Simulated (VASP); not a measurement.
# SnS2 (P-3m1) in VASP: single point with PBE0

Aim: the single point of SnS2 with PBE0.

Program: VASP 6.6.1. These are calculated values, not measurements. Logs are shortened: lines on timing, memory, paths and dates and some standing lists are left out, and cuts for length are marked.

## (1) The cell of the first run

The structure is trigonal, space group P-3m1 (No. 164). Conventional cell: a = 3.646 Å, b = 3.646 Å, c = 5.893 Å, α = 90.00°, β = 90.00°, γ = 120.00°. Within 3.4 Å of Sn (site symmetry -3m) lie 6 S at 2.58 Å. S (site symmetry 3m) has 3 Sn at 2.58 Å within 3.4 Å.

## (2) Single point, PBE0

POSCAR

```
SnS2
1.0
    3.6456000000      0.0000000000      0.0000000000
   -1.8228000000      3.1571820000      0.0000000000
    0.0000000000      0.0000000000      5.8934000000
Sn S
1 2
Direct
    0.0000000000      0.0000000000      0.0000000000
    0.3333333333      0.6666666667      0.2522414850
    0.6666666667      0.3333333333      0.7477585150
```

INCAR.step1

```
PREC     = Accurate       # precision mode
ENCUT    = 400            # plane-wave cutoff, eV
EDIFF    = 1E-5           # SCF threshold, eV
ISMEAR   = 0              # smearing method
SIGMA    = 0.01           # smearing width, eV
LREAL    = False          # projectors in reciprocal space
LASPH    = True           # aspherical terms in the spheres
NELM     = 120            # most SCF steps
ALGO     = Normal         # electronic algorithm
ISIF     = 2              # what is computed and relaxed
LWAVE    = True           # write WAVECAR
LCHARG   = False          # write CHGCAR
NBANDS   = 20             # bands
GGA      = PE             # functional
GGA_COMPAT= False        
LUSENCCL = False
```

INCAR.step2

```
PREC     = Accurate       # precision mode
ENCUT    = 400            # plane-wave cutoff, eV
EDIFF    = 1E-6           # SCF threshold, eV
ISMEAR   = 0              # smearing method
SIGMA    = 0.01           # smearing width, eV
LREAL    = False          # projectors in reciprocal space
LASPH    = True           # aspherical terms in the spheres
NELM     = 120            # most SCF steps
ALGO     = Normal         # electronic algorithm
ISIF     = 2              # what is computed and relaxed
LWAVE    = False          # write WAVECAR
LCHARG   = False          # write CHGCAR
GGA      = PE             # functional
LHFCALC  = True           # exact exchange
AEXX     = 0.25           # exact-exchange fraction
PRECFOCK = Normal       
NBANDS   = 20             # bands
ISTART   = 1            
GGA_COMPAT= False        
LUSENCCL = False
```

KPOINTS

```
regular mesh
0
Gamma
  6 6 4
```

Potentials or basis: VASP PAW PBE potentials, release 64 (Sn_d, S).

Started as:

```bash
$ cat potpaw_PBE.64/Sn_d/POTCAR potpaw_PBE.64/S/POTCAR > POTCAR
$ cp INCAR.step1 INCAR
$ mpirun -np 1 vasp_std > vasp.out
$ cp INCAR.step2 INCAR
$ mpirun -np 1 vasp_std > vasp.out
```

OUTCAR:

```text
PREC = Accurate
   ENCUT = 400
   EDIFF = 1E-6
   ISMEAR = 0
   LREAL = False
   LASPH = True
   NELM = 120
   ISIF = 2
   GGA = PE
   LHFCALC = True
   AEXX = 0.25
   PRECFOCK = Normal
   ISTART = 1

 ion  position               nearest neighbor table
   1  0.000  0.000  0.000-   2 2.58   3 2.58   3 2.58   2 2.58   3 2.58   2 2.58
   2  0.333  0.667  0.252-   1 2.58   1 2.58   1 2.58
   3  0.667  0.333  0.748-   1 2.58   1 2.58   1 2.58

  LATTYP: Found a hexagonal cell.
 ALAT       =     3.6456000000
 C/A-ratio  =     1.6165788896

  Lattice vectors:

 A1 = (   3.6456000000,   0.0000000000,   0.0000000000)
 A2 = (  -1.8228000000,   3.1571820000,   0.0000000000)
 A3 = (   0.0000000000,   0.0000000000,   5.8934000000)

Analysis of symmetry for initial positions (statically):
=====================================================================
 Subroutine PRICEL returns:
 Original cell was already a primitive cell.

 Routine SETGRP: Setting up the symmetry group for a
 hexagonal supercell.

 Subroutine GETGRP returns: Found 12 space group operations
 (whereof 12 operations were pure point group operations)
 out of a pool of 24 trial point group operations.

The static configuration has the point symmetry D_3d.

Analysis of symmetry for dynamics (positions and initial velocities):
=====================================================================
 Subroutine PRICEL returns:
 Original cell was already a primitive cell.

 Routine SETGRP: Setting up the symmetry group for a
 hexagonal supercell.

 Subroutine GETGRP returns: Found 12 space group operations
 (whereof 12 operations were pure point group operations)
 out of a pool of 24 trial point group operations.

The dynamic configuration has the point symmetry D_3d.

 Subroutine INISYM returns: Found 12 space group operations
 (whereof 12 operations are pure point group operations),
 and found     1 'primitive' translations

----------------------------------------------------------------------------------------

                                     Primitive cell

  volume of cell :      67.8320

  direct lattice vectors                    reciprocal lattice vectors
     3.645600000  0.000000000  0.000000000     0.274303270  0.158369077 -0.000000000
    -1.822800000  3.157182000  0.000000000     0.000000000  0.316738154  0.000000000
     0.000000000  0.000000000  5.893400000     0.000000000 -0.000000000  0.169681338

  length of vectors
     3.645600000  3.645599816  5.893400000     0.316738139  0.316738154  0.169681338

  position of ions in fractional coordinates (direct lattice)
     0.000000000  0.000000000  0.000000000
     0.333333333  0.666666667  0.252241485
     0.666666667  0.333333333  0.747758515

  ion indices of the primitive-cell ions
   primitive index   ion index
                 1           1
                 2           2
                 3           3

----------------------------------------------------------------------------------------

 KPOINTS: regular mesh

Automatic generation of k-mesh.
 Grid dimensions read from file:
 generate k-points for:    6    6    4

 Generating k-lattice:

  Cartesian coordinates                     Fractional coordinates (reciprocal lattice)
     0.045717212  0.026394846 -0.000000000     0.166666667  0.000000000  0.000000000
     0.000000000  0.052789692  0.000000000     0.000000000  0.166666667  0.000000000
     0.000000000 -0.000000000  0.042420335     0.000000000  0.000000000  0.250000000

  Length of vectors
     0.052789690  0.052789692  0.042420335

  Shift w.r.t. Gamma in fractional coordinates (k-lattice)
     0.000000000  0.000000000  0.000000000

 Subroutine IBZKPT returns following result:
 ===========================================

 Found     24 irreducible k-points:

 Following reciprocal coordinates:
            Coordinates               Weight
  0.000000  0.000000  0.000000      1.000000
  0.166667  0.000000  0.000000      6.000000
  0.333333  0.000000  0.000000      6.000000
  0.500000  0.000000  0.000000      3.000000
  0.166667  0.166667  0.000000      6.000000
  0.333333  0.166667  0.000000     12.000000
[... 16 lines left out ...]
  0.333333  0.166667  0.500000     12.000000
  0.333333  0.333333  0.500000      2.000000
   k-points           NKPTS =     24   k-points in BZ     NKDIM =    144   number of bands    NBANDS=     20
   number of dos      NEDOS =    301   number of ions     NIONS =      3
   total plane-waves  NPLWV =  23040
   dimension x,y,z NGX =    24 NGY =   24 NGZ =   40
   dimension x,y,z NGXF=    48 NGYF=   48 NGZF=   80
   ions per type =               1   2
   NGX,Y,Z   is equivalent  to a cutoff of  10.94, 10.94, 11.28 a.u.
   NGXF,Y,Z  is equivalent  to a cutoff of  21.89, 21.89, 22.57 a.u.
 SYSTEM =  unknown system
   PREC   = accura    normal or accurate (medium, high low for compatibility)
   ISTART =      1    job   : 0-new  1-cont  2-samecut
   ICHARG =      0    charge: 1-file 2-atom 10-const
   ISPIN  =      1    spin polarized calculation?
   LNONCOLLINEAR =      F non collinear calculations
   LSORBIT =      F    spin-orbit coupling
   LASPH  =      T    aspherical Exc in radial PAW
   ENCUT  =  400.0 eV  29.40 Ry    5.42 a.u.   5.95  5.95  9.61*2*pi/ulx,y,z
   NELM   =    120;   NELMIN=  2; NELMDL=  0     # of ELM steps
   EDIFF  = 0.1E-05   stopping-criterion for ELM
   LREAL  =      F    real-space projection
   EDIFFG = 0.1E-04   stopping-criterion for IOM
   NSW    =      0    number of steps for IOM
   IBRION =     -1    ionic relax: 0-MD 1-quasi-New 2-CG
   NFREE  =      0    steps in history (QN), initial steepest desc. (CG)
   ISIF   =      2    stress and relaxation
   ISYM   =      3    0-nonsym 1-usesym 2-fastsym
   POTIM  = 0.5000    time-step for ionic-motion
   TEBEG  =    0.0;   TEEND  =   0.0 temperature during run
   PSTRESS=    0.0 pullay stress
   NELECT =      26.0000    total number of electrons
   NUPDOWN=      -1.0000    fix difference up-down
   EMIN   =  10.00;   EMAX   =-10.00  energy-range for DOS
   EFERMI =   0.00;   METHOD = LEGACY
   ISMEAR =     0;   SIGMA  =   0.01  broadening in eV -4-tet -1-fermi 0-gaus
   EFERMI_NEDOS =   21; number of points for ismear=-14 and -15
   IALGO  =     38    algorithm
   IMIX   =      1    mixing-type and parameters
     AMIX     =   0.40;   BMIX     =  1.00
     AMIX_MAG =   1.60;   BMIX_MAG =  1.00
  volume/ion in A,a.u.               =      22.61       152.58
  Fermi-wavevector in a.u.,A,eV,Ry     =   1.189199  2.247260 19.241272  1.414194
  Thomas-Fermi vector in A             =   2.325311
   LORBIT       =      0    0 simple, 1 ext, 2 COOP (PROOUT), +10 PAW based schemes
   GGA     = PE    functional components
   LHFCALC =     T    Hartree Fock is set to
   PRECFOCK=normal    Normal, Fast or Accurate (Low or Medium for compatibility)
   ENCUT4O =  -1.0   cutoff for four orbital integrals eV
   NKREDX  =     1    reduce k-point grid by
   NKREDY  =     1    reduce k-point grid by
   NKREDZ  =     1    reduce k-point grid by
   AEXX    =    0.2500 exact exchange contribution
   HFSCREEN=    0.0000 screening length (either q_TF or 0.3 A-1)
   HFSCREENC=   0.0000 screening length for correlation (either q_TF or 0.3 A-1)
   ENCUTFOCK=  -1.0 apply spherical cutoff to Coloumb kernel
   IVDW    =     0    specifies the selected vdW correction
   LEPSILON=     F    determine dielectric tensor
   LRPA    =     F    only Hartree local field effects (RPA)
 non-spin polarized calculation
 Gauss-broadening in eV      SIGMA  =   0.01
  energy-cutoff  :      400.00
  volume of cell :       67.83
 maximum number of plane-waves:      1272
  NGX = 18; NGY = 18; NGZ = 30

 number of electron      25.9999999 magnetization

 Free energy of the ion-electron system (eV)
  ---------------------------------------------------
  ext. energy  EPLUGINS =         0.00000000
  ---------------------------------------------------
  free energy    TOTEN  =       -17.72635250 eV

  energy without entropy =      -17.72635250  energy(sigma->0) =      -17.72635250

 E-fermi :   3.7042     XC(G=0):  -7.6141

 val. band max:        3.6606633058   @ k =   0.0000   0.0000   0.0000
 cond. band min:       6.7045091015   @ k =   0.5000   0.0000   0.2500
 fundamental gap:      3.0438457956
 Fermi energy:         3.7041726641

 k-point     1 :       0.0000    0.0000    0.0000
  band No.  band energies     occupation
      1     -19.2253      2.00000
      2     -19.2253      2.00000
      3     -19.1605      2.00000
      4     -19.1372      2.00000
      5     -19.1372      2.00000
      6     -11.4676      2.00000
[... 12 lines left out ...]
     19      15.2302      0.00000
     20      15.2302      0.00000

 k-point     2 :       0.1667    0.0000    0.0000
  band No.  band energies     occupation
      1     -19.2451      2.00000
      2     -19.2123      2.00000
      3     -19.1517      2.00000
      4     -19.1426      2.00000
      5     -19.1335      2.00000
      6     -11.1334      2.00000
[... 12 lines left out ...]
     19      14.5675      0.00000
     20      15.5202      0.00000

 k-point     3 :       0.3333    0.0000    0.0000
  band No.  band energies     occupation
      1     -19.2893      2.00000
      2     -19.1971      2.00000
      3     -19.1662      2.00000
      4     -19.1170      2.00000
      5     -19.1150      2.00000
      6     -10.2261      2.00000
[... 12 lines left out ...]
     19      15.0976      0.00000
     20      16.1702      0.00000

 k-point     4 :       0.5000    0.0000    0.0000
  band No.  band energies     occupation
      1     -19.3122      2.00000
      2     -19.1946      2.00000
      3     -19.1740      2.00000
      4     -19.1027      2.00000
      5     -19.1005      2.00000
      6      -9.4128      2.00000
[... 429 lines left out ...]
 k-point    23 :       0.3333    0.1667    0.5000
  band No.  band energies     occupation
      1     -19.2900      2.00000
      2     -19.2132      2.00000
      3     -19.1604      2.00000
      4     -19.1198      2.00000
      5     -19.1019      2.00000
      6      -9.3764      2.00000
[... 12 lines left out ...]
     19      14.8190      0.00000
     20      16.0252      0.00000

 k-point    24 :       0.3333    0.3333    0.5000
  band No.  band energies     occupation
      1     -19.2547      2.00000
      2     -19.2547      2.00000
      3     -19.1343      2.00000
      4     -19.1343      2.00000
      5     -19.1082      2.00000
      6      -8.7899      2.00000
[... 12 lines left out ...]
     19      15.3663      0.00000
     20      15.3743      0.00000

------------------------ aborting loop because EDIFF is reached ----------------------------------------

  FORCE on cell =-STRESS in cart. coord.  units (eV):
  Direction    XX          YY          ZZ          XY          YZ          ZX
  --------------------------------------------------------------------------------------
  -------------------------------------------------------------------------------------
  Total       -0.1062170     -0.1062170     -0.6369989      0.0000000      0.0000000      0.0000000
  in kB       -2.5088235     -2.5088232    -15.0457804      0.0000000      0.0000000      0.0000000
  external PRESSURE =      -6.6878090 kB  Pullay stress =       0.0000000 kB

 VOLUME and BASIS-vectors are now :
 -----------------------------------------------------------------------------
  energy-cutoff  :      400.00
  volume of cell :       67.83
      direct lattice vectors                 reciprocal lattice vectors
     3.645600000  0.000000000  0.000000000     0.274303270  0.158369077 -0.000000000
    -1.822800000  3.157182000  0.000000000     0.000000000  0.316738154  0.000000000
     0.000000000  0.000000000  5.893400000     0.000000000 -0.000000000  0.169681338

 POSITION                                       TOTAL-FORCE (eV/Angst)
 -----------------------------------------------------------------------------------
      0.00000      0.00000      0.00000        -0.000000      0.000000      0.000000
     -0.00000      2.10479      1.48656        -0.000000     -0.000000     -0.525486
      1.82280      1.05239      4.40684         0.000000      0.000000      0.525486
 -----------------------------------------------------------------------------------
    total drift:                                0.000000      0.000000     -0.000001

  FREE ENERGIE OF THE ION-ELECTRON SYSTEM (eV)
  ---------------------------------------------------
  free  energy   TOTEN  =       -17.7263524999 eV

  energy  without entropy=      -17.7263524999  energy(sigma->0) =      -17.72635250
```

Wall time 64 min (1 × NVIDIA H100 80GB with 1 thread of AMD EPYC 7R13 (Zen 3), shared host); peak memory 1.2 GiB.

What came out:

- Free energy: -17.7264 eV
- Pressure: -0.7 GPa
- Largest force: 0.525 eV/Å
- Band gap on the k mesh: 3.04 eV (least direct gap 3.44 eV)

Forces on the atoms (eV/Å):
```
Sn   0.000  0.000  0.000
S    0.000  0.000 -0.525
S    0.000  0.000  0.525
```

Levels at points of the mesh, in eV from the valence-band top:
```csv
k point,band 11,band 12,band 13,band 14,band 15,band 16
"(0.00, 0.00, 0.00)",-0.26,-0.26,0.00,3.63,5.43,7.37
"(0.50, 0.00, 0.00)",-2.65,-1.09,-0.20,3.32,6.25,7.66
"(0.00, 0.00, 0.50)",-0.68,-0.10,-0.10,4.91,5.50,7.08
"(0.50, 0.00, 0.50)",-1.95,-0.76,-0.61,3.06,6.44,7.33
```

Caveat: the PAW data sets were made with another functional, which shifts forces and pressure a little; spin-orbit coupling is left out, which moves the levels of the heavy elements; this functional lacks dispersion, which binds layers or chains, so the pressure and a relaxed spacing across them are unreliable.
